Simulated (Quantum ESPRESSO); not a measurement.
## Ni under changes of volume

One of the cells (10.597 Å³/atom); the others are scaled copies at fixed shape and fractional positions:

```
Ni
1.0
    -1.38372    1.38372    1.38372
     1.38372   -1.38372    1.38372
     1.38372    1.38372   -1.38372
Ni
1
Cartesian
  0.0000 0.0000 0.0000
```

This isn't the form of Ni at room conditions, which is fcc.

| Item | Value |
| --- | --- |
| Program | Quantum ESPRESSO 7.5 |
| Functional | LDA |
| Potentials or basis | GBRV 1.5 LDA |
| Cutoff | 612 eV |
| Density cutoff | 4898 eV |
| k mesh | 13 × 13 × 13 |
| Occupations | fermi-dirac, width 0.05 eV |
| Spin | collinear spin, ferromagnetic start |
| Starting moments | [1.0] μB |

```csv
volume (Å³/atom),energy over the lowest point (meV/atom),pressure (GPa),moment (μB per cell)
9.962,?,?,?
10.174,0.00,-1.5,0.55
10.385,4.52,-6.1,0.57
10.597,14.92,-10.2,0.59
10.809,30.55,-13.9,0.60
11.021,50.75,-17.0,0.61
11.233,75.00,-20.0,0.62
```

Task: What does the run at 9.962 Å³/atom give?

Result: Energy over the lowest point 2.01 meV/atom; pressure 3.7 GPa; moment 0.50 μB per cell.

Worked out: A Birch-Murnaghan fit of order 3 (a polynomial in V^(-2/3)) to the other rows has its minimum at 10.13 Å³/atom, just outside them, with B0 = V·E''(V) = 247 GPa and B' = 5.0. It gives 2.13 meV/atom at 9.962 Å³/atom, against the run's 2.01, and -dE/dV = 4.3 GPa, against 3.7. A straight line through the other rows of the moment, of slope 0.0647 μB per Å³/atom, extrapolates to 0.54 μB, against the run's 0.50.

Energies are extrapolated to zero smearing.

Time and hardware: 7 timed runs behind this (LDA single point) needed 7.3 to 10 s of wall time each (median 8.1 s), on 2 MPI ranks of Arm Neoverse V1. Launch command: `OMP_NUM_THREADS=1 mpirun -n 2 pw.x -nk 2 -in pw.in > pw.out`. The hosts were shared, so the times are rough.
